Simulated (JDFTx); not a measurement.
# Th: single point with RPBE

Crystal: Th.

```
CELL_PARAMETERS angstrom
-2.05500 2.05500 2.05500
2.05500 -2.05500 2.05500
2.05500 2.05500 -2.05500
ATOMIC_POSITIONS crystal
Th 0.00000 0.00000 0.00000
```

This isn't the form of Th at room conditions, which is fcc.

| Quantity | Value |
| --- | --- |
| Program | JDFTx 1.7.0 (patched build) |
| Task | single point |
| Functional | RPBE |
| Potentials or basis | unnamed-code-NC-SR-PBE with smoothed tails |
| Cutoff | 952 eV |
| Density cutoff | 3810 eV |
| k mesh | 9 × 9 × 9 |
| Occupations | fermi-dirac, width 0.05 eV |
| Spin | no spin polarisation |
| Local potential set to -Z/r beyond | 6 bohr |
| Bands | 17 |
| Density cutoff over wavefunction cutoff | 4 |
| Max SCF steps | 100 |
| SCF threshold on the energy | 1e-09 Ha |
| Solver of the electrons | scf |
| Further solve for the empty bands | yes |

```
Pressure               : -2.0 GPa
Band gap on the k mesh : none (metal or under the smearing width)
```

Levels at points of the mesh, in eV from the Fermi level:
```
           k point  band 9  band 10  band 11  band 12  band 13  band 14
(0.00, 0.00, 0.00)  -16.51    -4.66     1.08     1.08     1.08     1.32
```

Wall time 4 min on 1 thread of Arm Neoverse N1 (shared host), peak memory 0.1 GiB.

Caveat: the potentials were made for another functional, which shifts forces and pressure; spin-orbit coupling is left out, which moves the levels of the heavy elements.
